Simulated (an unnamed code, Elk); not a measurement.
# GaIr: computed DOS

```
Ga Ir
1.0
     3.02850    0.00000    0.00000
     0.00000    3.02850    0.00000
     0.00000    0.00000    3.02850
Ga Ir
1 1
Cartesian
  0.0000 0.0000 0.0000
  1.5143 1.5143 1.5143
```

The cell is the one relaxed in the Materials Project (mp-11388), not relaxed further here; entries there can be hypothetical.

Spin–orbit coupling is left out, though it moves levels of the heavy atoms by tenths of an eV or more.

Theory: Elk 11.2.3 with local patches, DFT, PBE, all-electron APW+lo, Dirac cores, scalar-relativistic bands.

Numerical set-up: a Γ-centred 11×11×11 k mesh, Fermi–Dirac smearing of 0.0816 eV, R·Kmax = 8 on the mean sphere radius, lmax = 10, no spin polarisation; the unnamed code's LAPW agrees with Elk's plain run of this crystal in finding no gap (where the two part, Elk's levels and gaps are left out).

Question: Which of the resolved shells contributes most within 0.3 eV of the Fermi level?

Answer: Ir d, with 71 % of all states there; Ir s follows with 4 %.

Question: Where is the centre of the filled Ir d states between -15 eV and the top of the filled states?

Answer: -3.55 eV from the Fermi level.

Question: Tabulate the density of states.

Answer: States per eV and cell, averaged over 0.4 eV, from -5.9 to 3.9 eV, with energies (bin centres) from the Fermi level; empty bins are left out. The partial columns, the largest 4 alone, are parts inside the muffin-tin spheres by angular momentum, or the part between the spheres (interstitial), summed over atoms of an element.
```csv
E (eV),total,Ir d,interstitial,Ga p,Ga s
-5.8,1.62,0.65,0.59,0.17,0.03
-5.4,1.40,0.64,0.48,0.13,0.02
-5.0,1.65,0.97,0.48,0.09,0.01
-4.7,2.03,1.28,0.55,0.10,0.00
-4.3,1.28,0.75,0.38,0.09,0.00
-3.9,1.56,0.96,0.41,0.10,0.00
-3.5,2.43,1.63,0.55,0.12,0.01
-3.1,1.99,1.44,0.37,0.08,0.01
-2.7,2.29,1.68,0.40,0.08,0.01
-2.3,2.43,1.86,0.39,0.04,0.00
-2.0,2.34,1.83,0.34,0.03,0.00
-1.6,1.45,1.11,0.22,0.02,0.02
-1.2,0.55,0.34,0.11,0.02,0.02
-0.8,0.34,0.17,0.08,0.01,0.03
-0.4,0.35,0.20,0.07,0.01,0.04
0.0,0.61,0.43,0.09,0.02,0.02
0.4,1.31,0.93,0.18,0.07,0.03
0.7,1.19,0.68,0.22,0.08,0.08
1.1,0.84,0.40,0.19,0.07,0.08
1.5,0.60,0.25,0.15,0.06,0.05
1.9,0.56,0.20,0.16,0.06,0.06
2.3,0.57,0.17,0.17,0.07,0.07
2.7,0.60,0.18,0.17,0.06,0.09
3.1,0.89,0.28,0.22,0.07,0.15
3.4,0.95,0.28,0.25,0.08,0.15
3.8,0.83,0.21,0.24,0.09,0.11
```

Wall times with 2 atoms in the input: unnamed code, 21 s on one thread (processor not recorded). Some hosts were shared with other jobs. The unnamed code was a development build.
